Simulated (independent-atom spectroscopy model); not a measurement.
## Neutron scattering length density of HfAs

Material: HfAs, density 10.688 g/cm³ (from a DFT-relaxed cell). Calculated from tabulated bound coherent scattering lengths (real part) and cross sections, with absorption scaled as 1/v; nuclear scattering only. The compound holds a resonant absorber, so the scattering length and the 1/v rule are uncertain.

Wavelength 2.36 Å.

| Item | Value |
| --- | --- |
| Scattering length density | 3.64 × 10⁻⁶ Å⁻² |
| Critical q | 0.0135 Å⁻¹ |
| Absorption coefficient | 3.62 cm⁻¹ |
| Incoherent coefficient | 0.0676 cm⁻¹ |
| N × coherent cross section (no crystal structure) | 0.331 cm⁻¹ |
| 1/e length, absorption and incoherent | 2.71 mm |
| X-ray scattering length density at Cu Kα (rₑNΣf₁, Henke) | 70.1 × 10⁻⁶ Å⁻² |
